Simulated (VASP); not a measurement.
Write the native input for VASP 6.6.1 that does the following.

```
Task                   : single point
Functional             : PBEsol
Potentials or basis    : VASP PAW PBE potentials, release 64 (Mg, Te)
Cutoff                 : 520 eV
k mesh                 : 10 × 10 × 10
Occupations            : gaussian, width 0.05 eV
Spin                   : no spin polarisation
Dipole correction      : no
Further INCAR settings : ALGO = Fast; EDIFF = 1e-06; NBANDS = 11
```

The structure of MgTe lies in POSCAR:

```
MgTe
1.0
    0.0000000000      2.9723952200      2.9723952200
    2.9723952200      0.0000000000      2.9723952200
    2.9723952200      2.9723952200      0.0000000000
Mg Te
1 1
Direct
   -0.0118945619      0.0118945619      0.0000000000
    0.5000000000      0.5000000000      0.5000000000
```

The cell comes from a database or a generator and needn't be the stable form of this composition.

The cell isn't the ideal one: all Mg atoms moved +0.050 Å, as atom 1 along Cartesian [1 -1 0].

One way to write it, as run:

INCAR

```
PREC = Accurate
ENCUT = 520
EDIFF = 1E-6
ISMEAR = 0
SIGMA = 0.05
LREAL = F
LASPH = T
NELM = 100
ALGO = Fast
ISIF = 2
LWAVE = F
LCHARG = F
GGA = PS
NBANDS = 11
```

KPOINTS

```
Automatic mesh
0
Gamma
  10 10 10
```

Potentials or basis: VASP PAW PBE potentials, release 64 (Mg, Te).

Run with:

```bash
$ cat potpaw_PBE.64/Mg/POTCAR potpaw_PBE.64/Te/POTCAR > POTCAR
$ mpirun -np 1 vasp_std > vasp.out
```

Results of the run:

| Quantity | Value |
| --- | --- |
| Pressure | -0.9 GPa |
| Largest force | 0.081 eV/Å |
| Band gap on the k mesh | 0.43 eV, indirect (least direct gap 2.12 eV) |

Caveat: the PAW data sets were made with another functional, which shifts forces and pressure a little; spin-orbit coupling is left out, which moves the levels of the heavy elements.

It took 29 s on 1 thread of Intel(R) Xeon(R) 6975P-C (Granite Rapids), on a shared host, peak memory 0.25 GiB.
